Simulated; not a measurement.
Settings compared: Cs2SiAs2

The command:

```bash
dft run input.yaml --threads 1 --pin off --max-ram 2560MiB --backend cpu --events-out ev --progress --plain --runs-dir out
```

Input:

```yaml
crystal:
  lattice:
    - [0.0, 0.0, 6.36537]
    - [7.151126, -3.753288, 3.182685]
    - [7.151126, 3.753288, -3.182685]
  atoms:
    - { symbol: Cs, position: [0.3356, 0.0173, 0.6885] }
    - { symbol: Cs, position: [0.6644, 0.9827, 0.3115] }
    - { symbol: Cs, position: [0.1644, 0.6885, 0.0173] }
    - { symbol: Cs, position: [0.8356, 0.3115, 0.9827] }
    - { symbol: Si, position: [0.25, 0.5, 0.5] }
    - { symbol: Si, position: [0.75, 0.5, 0.5] }
    - { symbol: As, position: [0.3458, 0.7452, 0.4368] }
    - { symbol: As, position: [0.6542, 0.2548, 0.5632] }
    - { symbol: As, position: [0.1542, 0.4368, 0.7452] }
    - { symbol: As, position: [0.8458, 0.5632, 0.2548] }
  symmetry: { tolerance: 0.0003 }
kpoints:
  mp_grid: { grid: [4, 4, 4], shift: [0, 0, 0] }
magnetization:
  spin_polarized: false
scf:
  occupations: { method: fermi_dirac }
hamiltonian:
  pseudopotentials: { kind: paw }
  xc: r2scan
basis:
  ecutwfc: 500
output:
  forces: true
  stress: true
  eigenvalues: true
```

Origin of the cell: a database entry, scaled a little.

The smearing width isn't typed, so it takes its default of 0.1 eV.

Output of this run (shortened):

```
Pseudopotentials: kind: paw
Pseudopotential: Cs, paw, valence charge 9, recommended cutoff 500 eV (meta_gga), Cs.paw
Pseudopotential: Si, paw, valence charge 4, recommended cutoff 500 eV (meta_gga), Si.paw
Pseudopotential: As, paw, valence charge 15, recommended cutoff 500 eV (meta_gga), As.paw
Functional definition: r2SCAN
  exchange = r2scan_x(k0 = k0, k1 = k1, a1 = a1)
  correlation = r2scan_c
Crystal: 10 atoms, lattice volume = 341.696 Å³
Basis set: ecut = 500 eV, 8661 PW (Γ), exchange–correlation on 192×256×256 points (64 copies of the dense FFT grid, shifted against one another)
Bands: 63, of which v1, the nominal top of the filled ones, is band 52 counted from 1 (51 counted from 0)
Symmetry: 8 space group operations
[… 11 lines left out …]
Initial density: superposition of atomic densities (neutral atoms: chi_scale 0, normalization atom), corrected by the library's trained network
Functional: x = r2scan, c = r2scan; τ floored in thin density (d = 2e-4 eV/Å³)
SCF iter   1: F=—  HF=-43486.093784 eV  Δρ=3.83e-3  dr2=9.48e-2  dr2_τ=2.99e-2
SCF iter   2: F=—  HF=-43486.167861 eV  Δρ=1.79e-3  dr2=1.39e-2  dr2_τ=5.01e-4  defer=3
SCF iter   3: F=—  HF=-43486.165383 eV  Δρ=7.48e-4  dr2=2.04e-3  dr2_τ=1.15e-4  defer=3
SCF iter   4: F=—  HF=-43486.165384 eV  Δρ=2.17e-4  dr2=1.45e-4  dr2_τ=7.77e-6  defer=3
SCF iter   5: F=—  HF=-43486.165442 eV  Δρ=5.21e-5  dr2=1.34e-5  dr2_τ=3.54e-7  defer=3
SCF iter   6: F=—  HF=-43486.165410 eV  Δρ=1.24e-5  dr2=7.00e-7  dr2_τ=1.97e-8  defer=3
SCF iter   7: F=-43486.165411 eV  HF=-43486.165411 eV  Δρ=2.43e-6  dr2=4.18e-8  dr2_τ=1.22e-9
SCF 1 converged in 7 iterations: F = -43486.165411 eV  dr2 = 4.18e-8
SCF converged after 7 iterations
Free energy (F): -43486.165411 eV
Harris-Foulkes:  -43486.165411 eV  (|F-HF|=2.68e-9)
Internal energy: -43486.165164 eV  (E = F + TS)
E sigma→0 (E₀):  -43486.165288 eV
Entropy (-TS):   -0.000247 eV (-0.025 meV/atom)
Fermi energy:    7.380787 eV
--- Per-component energies (eV) ---
  E_band       = -1292.719987
  E_kinetic    = 1074.211083
  E_local      = -10936.446587  (includes V_loc(G=0)·N_el)
  E_nonlocal   = -2515.216923
  E_hartree    = 5618.601280
  E_xc         = -1056.911397
  E_vxc        = -997.335269  (∫ρ·V_xc dr)
  E_paw        = -28802.611016  (= ΣΔE_a)
  E_vpaw       = 796.421318  (= ΣTr[D̂ρ^β])
  E_aug_tail   = -0.000013  (compensation charges beyond the density's cutoff)
  E_vtau       = 48.426443  (kinetic-family band-sum trace: ∫τ·v_τ [+ j·A + Jᵃ·Aᵃ] dr)
  E_ewald      = -6862.008612
  E_core_change = -5.782980  (= ΣΔE_core)
  E_smearing   = -0.000247  (= −TS)
  Σ components = -43486.165411   (vs F -43486.165411, Δ=0.00e0)
--- Forces (eV/Å), atoms counted from 1 ---
  atom   1  Cs    -0.021773     0.057331    -0.000000
[… 4 lines left out …]
  atom   6  Si     0.000000     0.000000     0.000000
  atom   7  As     0.250041    -0.245567     0.000000
  atom   8  As    -0.250041     0.245567     0.000000
  atom   9  As     0.250041     0.245567     0.000000
  atom  10  As    -0.250041    -0.245567     0.000000
  max |Σ_I F_I| component: 2.78e-17 eV/Å
--- Stress (GPa, compression-positive) ---
        1.776144       0.000000       0.000000
        0.000000       1.537941       0.000000
        0.000000       0.000000       1.772787
  P = ⅓ Tr σ = 1.6956 GPa (16.956 kbar)
```

The same input was run again with these changes:

1. `total_charge` default → -1; `scf.mixing.algorithm` default → broyden; `scf.mixing.beta` default → 0.5; `scf.mixing.ndim` default → 2
2. `scf.eigensolver.kind` default → davidson; typed moments: none
3. `scf.convergence.dr2_threshold` default → 1.0e-09
4. `hamiltonian.hubbard` default → { sites: [{ species: As, l: p, u_eff: -5.0 }] }; `scf.max_iter` default → 100

```csv
run,end,SCF iterations,P (GPa),max force component (eV/Å),moment (μB),ΔE(σ→0) (meV/atom)
base,converged,7,1.70,0.250,–,0
1,converged,10,–,0.584,–,–
2,converged,8,1.70,0.250,–,0.00
3,converged,9,1.70,0.250,–,0.00
4,converged,9,2.26,0.459,–,–
```

Energies are compared only where functional, datasets, charge and starting cell are the same.

Not properties of the system: run 4 (a negative U).

Run 1: charged cell with a uniform background, whose pressure depends on convention; no moments, though an odd count or open d shells may carry them; the k mesh is coarse if the cell is a metal.
Run 4: the k mesh is coarse if the cell is a metal.

Time of the base run: 22 s of wall time on 1 CPU thread(s) of a shared host, from the program's own first density.
